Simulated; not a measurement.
ZnNi under compression and expansion

```cif
data_structure
_symmetry_space_group_name_H-M 'P 1'
_symmetry_Int_Tables_number 1
_cell_length_a 2.6966
_cell_length_b 2.6966
_cell_length_c 3.1820
_cell_angle_alpha 90.000
_cell_angle_beta 90.000
_cell_angle_gamma 90.000
_cell_volume 23.14
loop_
_atom_site_label
_atom_site_type_symbol
_atom_site_fract_x
_atom_site_fract_y
_atom_site_fract_z
_atom_site_occupancy
Zn1 Zn 0.50000 0.50000 0.50000 1
Ni1 Ni 0.00000 0.00000 0.00000 1
```

The runs use the primitive cell with vectors (2.697, 0.000, 0.000), (0.000, 2.697, 0.000), (0.000, 0.000, 3.182) Å, to which the k mesh refers.

Structure from Materials Project entry mp-429 (possibly hypothetical), not relaxed further.

Spin polarisation is left out, and whether a magnetic state lies lower isn't shown here.

All numbers are computed: DFT, r2SCAN, all-electron LAPW, scalar-relativistic; DFT, r2SCAN, PAW with the program's default frozen-core files, scalar-relativistic.

For LAPW: a Γ-centred 12×12×10 k mesh, Fermi–Dirac smearing of 0.03 eV, basis error target 1 meV/atom, no spin polarisation. PAW takes a cutoff of 500 eV at this cell (files made with PBE, cores remade for this functional). The runs share mesh, smearing and spin set-up. Plane-wave (PAW) pressures include the program's estimate of the Pulay term.

The cell above is scaled evenly, with fractional coordinates and shape held.

Q: Estimate the equilibrium volume and bulk modulus that full-potential LAPW gives for this fixed shape.

A: V0 = 11.55 Å³/atom, B0 = 169 GPa, B0′ = 4.8, from a third-order Birch–Murnaghan fit to these pressures:
```json
{"V/V(cell)": "0.9500", "V (Å³/atom)": "10.990", "P, LAPW (GPa)": "9.57", "P, PAW (GPa)": "9.66"}
{"V/V(cell)": "0.9750", "V (Å³/atom)": "11.280", "P, LAPW (GPa)": "4.32", "P, PAW (GPa)": "4.40"}
{"V/V(cell)": "1.0000", "V (Å³/atom)": "11.569", "P, LAPW (GPa)": "-0.21", "P, PAW (GPa)": "-0.15"}
{"V/V(cell)": "1.0250", "V (Å³/atom)": "11.858", "P, LAPW (GPa)": "-4.12", "P, PAW (GPa)": "-4.08"}
{"V/V(cell)": "1.0500", "V (Å³/atom)": "12.147", "P, LAPW (GPa)": "-7.50", "P, PAW (GPa)": "-7.48"}
```

PAW's V0 lies 0.04 % from the all-electron value and its B0 0.2 %. With shape and internal coordinates held, B0 is an upper bound to the relaxed modulus.

Time and hardware: 10 timed runs behind this (inputs of 2 atoms) took 13 to 55 s of wall time each (median 38 s), on one thread of Arm Neoverse V1. Launch command: `dft run input.yaml --threads 1 --pin off --max-ram 2048MiB --backend cpu --events-out ev --progress --plain --runs-dir out`. The hosts were shared with other jobs. The program was a development build.
